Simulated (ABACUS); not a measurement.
Hf: equation of state with PBE

Crystal: Hf.

```
CELL_PARAMETERS angstrom
-1.80500 1.80500 1.80500
1.80500 -1.80500 1.80500
1.80500 1.80500 -1.80500
ATOMIC_POSITIONS crystal
Hf 0.00000 0.00000 0.00000
```

This isn't the form of Hf at room conditions, which is hcp.

- Program: ABACUS 3.10.1
- Task: equation of state
- Functional: PBE
- Potentials or basis: PseudoDojo NC FR 0.4 PBE standard
- Cutoff: 1361 eV
- Density cutoff: 5442 eV
- Basis: DZP LCAO (the cutoffs set its grid)
- k mesh: 6 × 6 × 6
- Occupations: fermi-dirac, width 0.05 eV
- Spin: spin-orbit coupling, no magnetisation
- Orbital files: Hf Hf_confined-atom_8au_3s2p2d1f.orb
- Radial cutoff of the potentials (pseudo_rcut): 10 bohr
- SCF threshold on the density: 1e-07
- Max SCF steps: 100
- Eigensolver: genelpa
- Mixing: broyden
- Mixing share: 0.4
- Symmetry key: 0
- Bands: 20

| Property | Result |
| --- | --- |
| Equilibrium volume | 21.98 Å³/atom (rough: see the caveat) |
| Bulk modulus | 104 GPa (rough) |

Energy against volume, from the lowest point:
```
volume (Å³/atom)  energy (meV/atom)
          22.112               0.00
          23.052              15.53
          23.993              52.24
          24.934             106.45
```

All runs of the series together: 75 s on 4 threads of Intel(R) Xeon(R) Platinum 8488C (Sapphire Rapids) (shared host).

Caveat: the k mesh is coarse (spacing up to 0.41 Å⁻¹), so the values aren't converged; the atomic orbitals were generated for these runs and aren't a published set; the minimum lies near or beyond the end of the volumes run; the basis of atomic orbitals isn't converged, which shifts pressures, moduli and gaps.
